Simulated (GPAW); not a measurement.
Write an ASE script for GPAW 26.7.0 that does the following.

* Task: relaxation of cell and atoms
* Functional: PBEsol
* Potentials or basis: PAW data sets generated in the run's folder for this functional
* Cutoff: 600 eV
* Basis: pw
* k mesh: 9 × 9 × 9
* Occupations: fermi-dirac, width 0.05 eV
* Spin: no spin polarisation
* Target pressure: 10 GPa
* Maxiter: 150
* Optimizer: BFGS
* Fmax: 0.02 eV/Å
* Max steps: 60
* Target pressure: 10 GPa
* Convergence: density=1e-05 forces=0.0001

Bi:

```
Bi
1.0
    -1.98143    1.98143    1.98143
     1.98143   -1.98143    1.98143
     1.98143    1.98143   -1.98143
Bi
1
Cartesian
  0.0000 0.0000 0.0000
```

This isn't the form of Bi at room conditions, which is rhombohedral.

One way to write it, as run:

run.py

```python
from ase import Atoms
from ase.filters import FrechetCellFilter
from ase.io import write
from ase.optimize import BFGS
from ase.units import GPa
from gpaw import GPAW, PW, setup_paths

setup_paths.insert(0, '.')

atoms = Atoms(['Bi'],
              cell=[[-1.9814305318, 1.9814305318, 1.9814305318],
                    [1.9814305318, -1.9814305318, 1.9814305318],
                    [1.9814305318, 1.9814305318, -1.9814305318]],
              scaled_positions=[[0.0, 0.0, 0.0]],
              pbc=True)

calc = GPAW(mode=PW(600),
            xc='PBEsol',
            kpts={'size': (9, 9, 9), 'gamma': True},
            occupations={'name': 'fermi-dirac', 'width': 0.05},
            nbands=15,
            convergence={'density': 1e-05, 'forces': 0.0001},
            maxiter=150,
            txt='gpaw.txt')
atoms.calc = calc
opt = BFGS(FrechetCellFilter(atoms, scalar_pressure=10 * GPa), trajectory='relax.traj', logfile='-')
done = opt.run(fmax=0.02, steps=60)
calc.write('gs.gpw')
write('result.traj', atoms)
print('Converged:', done)
print('Cell:', atoms.cell.cellpar().round(4))
print('Volume:', round(atoms.get_volume(), 4))
print(atoms.get_scaled_positions().round(5))
```

Potentials or basis: PAW data sets generated in the run's folder for this functional, pw.

Command:

```bash
$ gpaw-setup -f PBEsol Bi
$ OMP_NUM_THREADS=1 python run.py
```

It gave:

```
Relaxed volume                                         : 26.39 Å³/atom
Relaxed cell                                           : a = 3.248 Å, b = 3.248 Å, c = 3.248 Å, α = 109.47°, β = 109.47°, γ = 109.47°
Space group after relaxing (to 0.05 Å)                 : Im-3m (No. 229)
Energy change on relaxing (the enthalpy is what falls) : +90.1 meV/atom
Ionic steps                                            : 4
Pressure after relaxing                                : 9.9 GPa
Band gap on the k mesh                                 : none (metal or under the smearing width)
```

Caveat: the real-space grid changes only in steps as the cell moves; the volume moved by over 15 % at a fixed basis, so the end points are rough; spin-orbit coupling is left out, which moves the levels of the heavy elements.

Wall time 37 s on 1 thread of Arm Neoverse V1, with other jobs on the host, peak memory 0.16 GiB.
